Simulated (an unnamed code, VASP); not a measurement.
# NaNbO3 in VASP and in the unnamed code

File INCAR:

```
ALGO = Normal ; EDIFF = 1E-6
ENCUT = 520 ; GGA = PE
ISIF = 2 ; ISMEAR = 0
LASPH = T ; LCHARG = F
LREAL = F ; LWAVE = F
NBANDS = 27 ; NELM = 100
PREC = Accurate ; SIGMA = 0.1
```

Contents of KPOINTS:

```
k-points
0
Gamma
  4 4 4
```

The input POSCAR:

```
NaNbO3
1.0
    4.0093350000      0.0000000000      0.0000000000
    0.0000000000      4.0093350000      0.0000000000
    0.0000000000      0.0000000000      4.0093350000
Na Nb O
1 1 3
Direct
    0.0000000000      0.0000000000      0.0000000000
    0.5000000000      0.5000000000      0.5000000000
    0.5000000000      0.5000000000      0.0000000000
    0.0000000000      0.5000000000      0.5000000000
    0.5000000000      0.0000000000      0.5000000000
```

Input for the unnamed code:

```yaml
crystal:
  lattice:
    - [4.009335, 0.0, 0.0]
    - [0.0, 4.009335, 0.0]
    - [0.0, 0.0, 4.009335]
  atoms:
    - { symbol: Na, position: [0.0, 0.0, 0.0] }
    - { symbol: Nb, position: [0.5, 0.5, 0.5] }
    - { symbol: O, position: [0.5, 0.5, 0.0] }
    - { symbol: O, position: [0.0, 0.5, 0.5] }
    - { symbol: O, position: [0.5, 0.0, 0.5] }
basis:
  ecutwfc: 420
kpoints:
  mp_grid: { grid: [4, 4, 4] }
hamiltonian:
  xc: pbe
scf:
  occupations: { method: gaussian, width: 0.1 }
output:
  forces: true
  stress: true
  eigenvalues: true
```

Measurements of this composition are mostly on another form, of space group No. 57.

Alike in both runs: task single point; functional PBE; k mesh 4 × 4 × 4; occupations gaussian, width 0.1 eV; no spin polarisation.

```csv
,VASP,unnamed code
version,VASP 6.6.1,unnamed code
potentials or method,"VASP PAW PBE potentials, release 64 (Na_pv, Nb_sv, O)","scalar-relativistic, plane waves, PAW"
plane-wave cutoff (eV),520,420
valence electrons in the cell,38,40
```

The unnamed code gave:

- gap on the k mesh at the Fermi level (eV): 1.58
- least direct gap on the mesh (eV): 2.34
- pressure (GPa): -4.3

Task: What did VASP give for the same quantities?

Result: gap on the k mesh at the Fermi level (eV): 1.56; least direct gap on the mesh (eV): 2.33; pressure (GPa): -4.5.

The two sets of potentials don't hold the same shells in valence.

A k mesh can miss the band edges. PBE gaps usually lie below the measured ones, often by a third to a half.

Run times:

- unnamed code: 0.56 s of wall time on 4 threads of an Intel Xeon Platinum 8259CL (Skylake/Cascade Lake), started by `dft run input.yaml --threads 4 --pin off --max-ram 6144MiB --backend cpu --events-out ev --progress --plain --runs-dir out`.

Each time is that of a single run on a shared host, so it is rough. A run may also have computed things that aren't shown. The unnamed code was a development build. These times show the scale of the cost.
